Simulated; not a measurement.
Runs of the program on SrAs2Ru2. It takes space group I4/mmm (No. 139, tetragonal). Conventional cell: a = 4.175 Å, b = 4.175 Å, c = 11.401 Å, α = 90.00°, β = 90.00°, γ = 90.00°. Ru (site symmetry -4m2) has 4 As at 2.42 Å as nearest neighbours. Sr (site symmetry 4/mmm) is surrounded by 8 As at 3.37 Å and 8 Ru at 3.53 Å. As (site symmetry 4mm) is surrounded by 4 Ru at 2.42 Å. The cell is a database's computed one.

```csv
task,level,cell,cutoff (eV),points for each segment of the path,gap on the mesh (eV),pressure (GPa),relaxed volume (Å³/atom),largest force (eV/Å)
relaxation of cell and atoms,BLYP,relaxed,420,-,-,0.0,21.46,0.01
band structure,revPBE,as given,420,14,none,4.1,-,(b)
relaxation of cell and atoms,revPBE,relaxed,420,-,-,0.0,20.55,-
band structure,BLYP,as given,420,14,none,8.5,-,(a)
band structure,r2SCAN,as given,500,14,none,-0.3,-,(c)
```

Alike in all rows: potentials or basis built-in PAW; no spin polarisation; k mesh 9 × 9 × 9; smearing fermi-dirac 0.05 eV.

Q: Estimate the missing entries.

A: (a) 0.72; (b) 0.45; (c) 0.04.

Caveats: the PAW data sets come from PBE, with cores solved anew for the run's functional, which leaves a small shift of forces and pressure; the plane-wave basis is chosen anew once the cell has moved, so the energies of steps on either side of that aren't comparable (some runs).

A k mesh can miss the band edges, and the runs leave out spin-orbit coupling on As, Ru, Sr.

A gap of «none» marks a metal or a gap under the smearing width.

Runs at the PBE level aren't shown here.

Wall time of the runs with 5 atoms in the input: BLYP band structure, 9 s; revPBE band structure, 13 s; r2SCAN band structure, 19 s; BLYP cell relaxation, 21 s; revPBE cell relaxation, 22 s. They ran on 2 threads of Intel Xeon 6975P-C (Granite Rapids). The times give a sense of scale, and aren't a controlled comparison. The hosts were shared, and the program was a development build.
